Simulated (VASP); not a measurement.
# Mode Grüneisen parameters at the zone centre: which SCF threshold (eV) is enough?

VASP 6.6.1, mode Grüneisen parameters at the zone centre with PBE. Wanted: mode Grüneisen parameters within 0.05.

For each material the setting was tightened step by step while the others stayed fixed. A value counts as enough if it and every tighter one keep the quantity within half of the tolerance of the tightest run.

| Material | SCF threshold (eV) |
|---|---|
| MgO (Fm-3m) | 1e-6 |
| CdSe (F-43m) | 1e-5 |
| RuAl (Pm-3m) | 1e-5 |
| BP (F-43m) | 0.0001 |
| BeTe (F-43m) | 0.0001 |
| SiC (F-43m) | 0.0001 |

## The tuned input of one series: MgO (Fm-3m), mode Grüneisen parameters at the zone centre

PBE, mode Grueneisen parameters; PAW potentials Mg, O (PBE set).

INCAR:
```
SYSTEM = MgO
PREC = Accurate
ENCUT = 400
EDIFF = 1E-6
ISMEAR = 0
SIGMA = 0.02
LREAL = .FALSE.
LASPH = .TRUE.
ALGO = Normal
NELM = 120
LWAVE = .FALSE.
LCHARG = .FALSE.
GGA = PE
KPAR = 2
IBRION = 6
NFREE = 2
POTIM = 0.015
NSW = 1
ISIF = 2
```

KPOINTS:
```
Automatic mesh
0
Gamma
  6 6 6
  0 0 0
```

POSCAR.step1:
```
MgO
 1.0000000000000000
     0.0000000000000000    2.1153065114321508    2.1153065114321508
     2.1153065114321508    0.0000000000000000    2.1153065114321508
     2.1153065114321508    2.1153065114321508    0.0000000000000000
 Mg  O
   1   1
Direct
  0.0000000000000000  0.0000000000000000 -0.0000000000000000
  0.5000000000000000  0.5000000000000000  0.5000000000000000
```

POSCAR.step2:
```
MgO
 1.0000000000000000
     0.0000000000000000    2.1224049086302021    2.1224049086302021
     2.1224049086302021    0.0000000000000000    2.1224049086302021
     2.1224049086302021    2.1224049086302021    0.0000000000000000
 Mg  O
   1   1
Direct
  0.0000000000000000  0.0000000000000000 -0.0000000000000000
  0.5000000000000000  0.5000000000000000  0.5000000000000000
```

POSCAR.step3:
```
MgO
 1.0000000000000000
     0.0000000000000000    2.1294561395277936    2.1294561395277936
     2.1294561395277936    0.0000000000000000    2.1294561395277936
     2.1294561395277936    2.1294561395277936    0.0000000000000000
 Mg  O
   1   1
Direct
  0.0000000000000000  0.0000000000000000 -0.0000000000000000
  0.5000000000000000  0.5000000000000000  0.5000000000000000
```

Commands (each step's output is kept before the next begins):
```
cat potpaw_PBE.64/Mg/POTCAR potpaw_PBE.64/O/POTCAR > POTCAR
cp POSCAR.step1 POSCAR
mpirun -np 2 vasp_std > vasp.out
rm WAVECAR CHG
cp POSCAR.step2 POSCAR
mpirun -np 2 vasp_std > vasp.out
rm WAVECAR CHG
cp POSCAR.step3 POSCAR
mpirun -np 2 vasp_std > vasp.out
```

Timing: 6 timed runs behind this (PBE relaxation; inputs of 2 atoms) took 7.1 to 19 min of wall time each (median 11 min), on 2 MPI ranks of various AMD EPYC and Intel Xeon processors. The hosts were shared, so the times are rough.
